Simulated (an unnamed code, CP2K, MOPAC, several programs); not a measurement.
# What each method gives for Ba3Cd2As4 (C2/m)

Ba3Cd2As4 (from a published structure), relaxed with r2SCAN in the unnamed code, was computed with several methods. Space group C2/m (No. 12), monoclinic; a = 17.185 Å, b = 4.620 Å, c = 7.353 Å, β = 112.3° in the conventional setting, 30.01 Å³ an atom. Ba has 7 As at 3.41–3.55 Å and 3 Cd at 3.59–3.66 Å; Ba has 6 As at 3.29–3.36 Å; Cd has 4 As at 2.75–2.83 Å and 3 Ba at 3.59–3.66 Å; As has 3 Cd at 2.75–2.79 Å and 4 Ba at 3.29–3.43 Å; As has 1 As at 2.49 Å and 1 Cd at 2.83 Å and 6 Ba at 3.36–3.55 Å. Computed at 0 K without zero-point motion; spin polarisation is off.

```yaml
crystal:
  lattice:
    - [8.59229, -2.30988, 0.00084]
    - [8.59229, 2.30988, 0.00084]
    - [-2.78778, 0.00000, 6.80444]
  atoms:
    - { symbol: Ba, position: [0.14253, 0.14253, 0.57766] }
    - { symbol: Ba, position: [0.85747, 0.85747, 0.42234] }
    - { symbol: Ba, position: [0.00000, 0.00000, 0.00000] }
    - { symbol: Cd, position: [0.33077, 0.33077, 0.02974] }
    - { symbol: Cd, position: [0.66923, 0.66923, 0.97026] }
    - { symbol: As, position: [0.20696, 0.20696, 0.18950] }
    - { symbol: As, position: [0.79304, 0.79304, 0.81050] }
    - { symbol: As, position: [0.49398, 0.49398, 0.32603] }
    - { symbol: As, position: [0.50602, 0.50602, 0.67397] }
```

Gaps and times are for a single point on this cell; volume and bulk modulus come from each method's own relaxation or energy curve at fixed shape, which is too stiff where a cell has free coordinates or axes. Times are rough, from shared hosts (AMD EPYC 7R43 64-Core Processor), and each method has its own mesh and cell size. A double dagger marks a value from a curve with shape and coordinates held. PM7 (MOPAC) and PM6 (MOPAC): levels, charges or heat of formation failed a check of plausibility, so no values are given. PM6 (MOPAC), PM7 (MOPAC) treat a cluster of cells at its zone centre, which samples few k points: where these miss a band edge, the gap comes out too large for that reason alone. Gaps from k meshes are read at a limited set of points (mesh, symmetry points, PBE's band edges), so each method's own least gap may be somewhat smaller. xTB and the PM methods were fitted mostly to molecules, and can miss a solid's gap by electronvolts. Minimal bases can be far off for gaps. d marks a direct gap, i an indirect one (no mark: not told apart), a dash a value that wasn't computed or didn't pass its checks.

| method | kind | gap (eV) | own volume (Å³/atom) | bulk modulus (GPa) | atoms computed | processor time |
| --- | --- | --- | --- | --- | --- | --- |
| light PBE (260 eV, its own mesh) | light plane-wave | overlap 0.04 | – | – | 9 | 7.7 s |
| PM7 (MOPAC) | semi-empirical | – | – | – | 72 | – |
| PBE | semilocal | overlap 0.09 | 30.39 | 43‡ | 9 | 74 s |
| PBE/SZV (CP2K) | small basis | 0.20 i | – | – | 9 | – |
| PM6 (MOPAC) | semi-empirical | – | – | – | 72 | – |
| r2SCAN | semilocal | overlap 0.02 | 30.01 | 47‡ | 9 | 3.1 min |
| PBE/DZVP (CP2K) | small basis | overlap 0.10 | 31.06‡ | 43‡ | 9 | – |

Volumes against r2SCAN's: PBE +1.2 %.

Runs without a result: GFN1-xTB (DFTB+) (single point), GFN1-xTB (tblite) (single point), GFN2-xTB (tblite) (single point).

With PBE and r2SCAN the bands overlap or touch, or nearly. Semilocal functionals can close a real gap, so this doesn't show a metal; small gaps of other methods may in turn close between the points read or with spin-orbit coupling, and the solid may be a semimetal.

The runs are scalar-relativistic, without spin-orbit coupling.
